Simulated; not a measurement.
**Telling polymorphs of BaReH₉ apart by ¹³⁷Ba**

Computed with an electronic-structure code: DFT, r2SCAN, plane waves and PAW, scalar-relativistic, 500 eV cutoff. Q(¹³⁷Ba) = 236.0 mb, I = 3/2. The cells come from the Materials Project (computed, not necessarily observed phases), with the atoms as given. Calculated pressures reach 3 GPa in size and forces 0.3 eV/Å in them. Spin–orbit coupling is left out, which moves gradients at and beside heavy atoms (Ba, Re) by some per cent and at some sites by far more.

Problem. Rank the structures by their largest ¹³⁷Ba |C_Q|, smallest first.
A. P2_1/m, 22 atoms in the cell run; Ba site: 18 H at 2.67–3.25 Å
B. Cmcm, 22 atoms in the cell run; Ba site: 18 H at 2.68–3.04 Å
C. P3, 33 atoms in the cell run; Ba sites: (1) 18 H at 2.74–3.21 Å. (2) 18 H at 2.76–3.06 Å. (3) 18 H at 2.70–3.23 Å.
D. P6_3/mmc, 22 atoms in the cell run; Ba site: 18 H at 2.78–2.90 Å

Solution. D (16.8 MHz), B (30.4 MHz), A (45.0 MHz), C (96.8 MHz).

Time and hardware: 4 timed runs behind this (inputs of 22 to 33 atoms) took 39 s to 3 min of wall time each, on one thread of various Arm Neoverse and Intel Xeon processors. The hosts were shared, and the program was a development build.
